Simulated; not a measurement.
MgCdTe₂ (P-4m2) from a database structure, relaxed with r2SCAN, was run in a PAW code under altered settings. All numbers are computed, without spin polarisation but where a row says otherwise.

```yaml
crystal:
  lattice:
    - [4.61297, 0.00000, 0.00000]
    - [0.00000, 4.61297, 0.00000]
    - [0.00000, 0.00000, 6.48564]
  atoms:
    - { symbol: Mg, position: [0.50000, 0.50000, 0.50000] }
    - { symbol: Cd, position: [0.00000, 0.00000, 0.00000] }
    - { symbol: Te, position: [0.00000, 0.50000, 0.25570] }
    - { symbol: Te, position: [0.50000, 0.00000, 0.74430] }
```

The base run's other keys:
```yaml
kpoints:
  mp_grid: { grid: [4, 4, 2] }
hamiltonian:
  xc: hse06
scf:
  occupations: { method: fixed }
  n_extra_bands: 5
```

It takes 13 iterations with 2717 plane waves at 420 eV and 12 k points, and leaves a mean stress of +0.07 GPa. The gap over this mesh is 2.313 eV. It ran on 4 threads of Intel(R) Xeon(R) Processor @ 2.50GHz (Skylake/Cascade Lake) (shared host).

Outcomes, with energy and stress as changes against the base:
```csv
setting,outcome,ΔF (meV/atom),Δ mean stress (GPa),gap on the mesh (eV),iterations,wall time
"PBE hybrid, exx coeff 0.5, omega 0.5 1/Å",converged,–,0.0,2.346,18,76 s
hamiltonian.xc: cam_b3lyp,converged,–,0.0,4.774,15,87 s
scf.mixing.preconditioner: kerker,converged,0.0,0.0,2.313,17,71 s
```
A dash marks a value that wasn't obtained or can't be compared. Stress is positive in compression. The base took 65 s. The base's mesh is coarse for a hybrid, so its own values aren't converged.

- PBE hybrid, exx coeff 0.5, omega 0.5 1/Å. That is 50 % exact exchange, screened with ω = 0.5 1/Å, against HSE06's 25 % screened at 0.208 1/Å. The mean stress moves by 0.0 GPa and the gap on the mesh by +0.033 eV (to 2.346). Totals of different functionals aren't comparable.
- hamiltonian.xc: cam_b3lyp. The mean stress moves by 0.0 GPa and the gap on the mesh by +2.461 eV (to 4.774). It's another functional on the same cell, so totals aren't comparable.

Within 1 meV an atom, 0.1 GPa and 0.005 eV of the base stay: scf.mixing.preconditioner: kerker.

No spin-orbit coupling is included; it can move band edges with weight on the heavy atoms by tenths of an eV.

The stress of a hybrid is loosely converged in these runs.

The meshes of the hybrids are coarse, so their gaps aren't converged to the digits shown.
